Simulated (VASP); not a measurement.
Input of a VASP 6.6.1 run:

File INCAR:

```
  PREC = Accurate
  ENCUT = 600
  EDIFF = 1E-6
  ISMEAR = 0
  SIGMA = 0.03
  LREAL = False
  LASPH = True
  NELM = 80
  ALGO = Normal
  ISIF = 3
  LWAVE = False
  LCHARG = False
  GGA = PE
  IBRION = 2
  NSW = 90
  EDIFFG = -0.01
```

KPOINTS

```
Automatic mesh
0
Gamma
  10 10 10
```

The input POSCAR:

```
SnAs
1.0
    0.0000000000      2.8405000000      2.8405000000
    2.8405000000      0.0000000000      2.8405000000
    2.8405000000      2.8405000000      0.0000000000
Sn As
1 1
Direct
    0.0000000000      0.0000000000      0.0000000000
    0.5000000000      0.5000000000      0.5000000000
```

Potentials or basis: VASP PAW PBE potentials, release 64 (Sn_d, As).

Launch:

```bash
$ cat potpaw_PBE.64/Sn_d/POTCAR potpaw_PBE.64/As/POTCAR > POTCAR
$ mpirun -np 1 vasp_std > vasp.out
```

(1) Predict the relaxed volume.

(2) What does it give for the band gap on the k mesh?

(3) What does it give for the space group after relaxing (to 0.05 Å)?

Answers

(1) 24.47 Å³/atom.

(2) none (metal or under the smearing width).

(3) Fm-3m (No. 225).

The PBE cell relaxation behind this (2 atoms in its input) took 55 s on one MPI rank of Intel Xeon Platinum 8259CL (Skylake/Cascade Lake). The host was shared, so the time is rough.
